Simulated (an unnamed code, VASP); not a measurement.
## One calculation of Mg3Sb, two programs

The input INCAR:

```
PREC     = Accurate       # precision mode
ENCUT    = 520            # plane-wave cutoff, eV
EDIFF    = 1E-7           # SCF threshold, eV
ISMEAR   = -1             # smearing method
SIGMA    = 0.05           # smearing width, eV
LREAL    = False          # projectors in reciprocal space
LASPH    = True           # aspherical terms in the spheres
NELM     = 80             # most SCF steps
ALGO     = Normal         # electronic algorithm
ISIF     = 2              # what is computed and relaxed
LWAVE    = False          # write WAVECAR
LCHARG   = False          # write CHGCAR
GGA      = PE             # functional
NBANDS   = 14             # bands
```

The input KPOINTS:

```
Automatic mesh
0
Gamma
  6 6 6
```

POSCAR

```
Mg3Sb
1.0
    0.0000000000      3.7224198255      3.7224198255
    3.7224198255      0.0000000000      3.7224198255
    3.7224198255      3.7224198255      0.0000000000
Sb Mg
1 3
Direct
    0.5000000000      0.5000000000      0.5000000000
    0.7500000000      0.7500000000      0.7500000000
    0.2500000000      0.2500000000      0.2500000000
    0.0000000000      0.0000000000      0.0000000000
```

File input.yaml:

```yaml
crystal:
  lattice:
    - [0.0, 3.7224198255, 3.7224198255]
    - [3.7224198255, 0.0, 3.7224198255]
    - [3.7224198255, 3.7224198255, 0.0]
  atoms:
    - { symbol: Sb, position: [0.5, 0.5, 0.5] }
    - { symbol: Mg, position: [0.75, 0.75, 0.75] }
    - { symbol: Mg, position: [0.25, 0.25, 0.25] }
    - { symbol: Mg, position: [0.0, 0.0, 0.0] }
hamiltonian:
  xc: pbe
  pseudopotentials: { kind: paw }
kpoints:
  mp_grid: { grid: [6, 6, 6] }
scf:
  occupations: { method: fermi_dirac, width: 0.05 }
output:
  forces: true
  stress: true
  eigenvalues: true
  write_density: true
  write_potential: true
  elf: true
  volumetric_format: npy
```

Change from the starting cell: volume scaled by 1.06.

Alike in both runs: task single point; functional PBE; k mesh 6 × 6 × 6; occupations fermi-dirac, width 0.05 eV; no spin polarisation.

|  | VASP | unnamed code |
| --- | --- | --- |
| version | VASP 6.6.1 | unnamed code |
| potentials or method | VASP PAW PBE potentials, release 64 (Sb, Mg) | unnamed-code PAW |
| plane-wave cutoff (eV) | 520 | 420 |
| valence electrons in the cell | 11 | 45 |

```csv
,VASP,unnamed code,unnamed code less VASP
gap on the k mesh at the Fermi level (eV),none,none,-
pressure (GPa),-2.2,-2.1,+0.06
```

A gap of «none» marks a metal or a gap that the smearing closes. The two sets of potentials don't hold the same shells in valence.

Spin-orbit coupling is left out, which matters for the levels of Sb.

Cost of the runs:

- unnamed code: 1.6 s of wall time on 2 threads of an Arm Neoverse V1, started by `dft run input.yaml --threads 2 --pin off --max-ram 5120MiB --backend cpu --events-out ev --progress --plain --runs-dir out`.

Each run was timed once on a shared host, so it is rough. A run may also have computed things that aren't shown. The unnamed code was a development build. These times show the scale of the cost.
